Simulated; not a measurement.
Level of theory: DFT PBE+D3(BJ), scalar-relativistic, plane waves, PAW. All cells share a 420 eV cutoff and Γ-centred k meshes spaced at most about 0.3 Å⁻¹ (2π included). No spin polarisation.

Temperature and zero-point effects are left out.

Two relaxed structures of SiSe2:

A.

```yaml
crystal:
  lattice:
    - [3.55929, 0.00000, 0.00000]
    - [0.00000, 3.55929, 0.00000]
    - [0.00000, 0.00000, 11.35880]
  atoms:
    - { symbol: Si, position: [0.50000, 0.50000, 0.00000] }
    - { symbol: Si, position: [0.00000, 0.00000, 0.50000] }
    - { symbol: Se, position: [0.00000, 0.50000, 0.87038] }
    - { symbol: Se, position: [0.50000, 0.00000, 0.12962] }
    - { symbol: Se, position: [0.50000, 0.00000, 0.62962] }
    - { symbol: Se, position: [0.00000, 0.50000, 0.37038] }
```

B.

```yaml
crystal:
  lattice:
    - [-2.92129, 4.76099, 2.91797]
    - [2.92129, -4.76099, 2.91797]
    - [2.92129, 4.76099, -2.91797]
  atoms:
    - { symbol: Si, position: [0.75000, 0.75000, 0.00000] }
    - { symbol: Si, position: [0.25000, 0.25000, 0.00000] }
    - { symbol: Se, position: [0.12616, 0.22290, 0.34906] }
    - { symbol: Se, position: [0.87384, 0.77710, 0.65094] }
    - { symbol: Se, position: [0.37384, 0.72290, 0.09674] }
    - { symbol: Se, position: [0.62616, 0.27710, 0.90326] }
```

**Question.** Which is lower in energy, and by how much?

**Answer.** B is lower, by 30 meV/atom. A has space group P4_2/nmc (No. 137), 24.0 Å³/atom and a gap of 0.95 eV on its mesh; B has space group Ibam (No. 72), 27.1 Å³/atom and a gap of 1.51 eV. In A, Si has 4 Se at 2.31 Å; around Se lie 2 Si at 2.31 Å. In B, Si is surrounded by 4 Se at 2.30 Å and 2 Si at 2.92 Å; Se is surrounded by 2 Si at 2.30 Å. Origin: A, invented; B, reached from a Materials Project cell. Shaken at random and relaxed again, A came back.

Kohn–Sham gaps at this level usually fall short of measured ones. Cells without such a test can be saddle points.
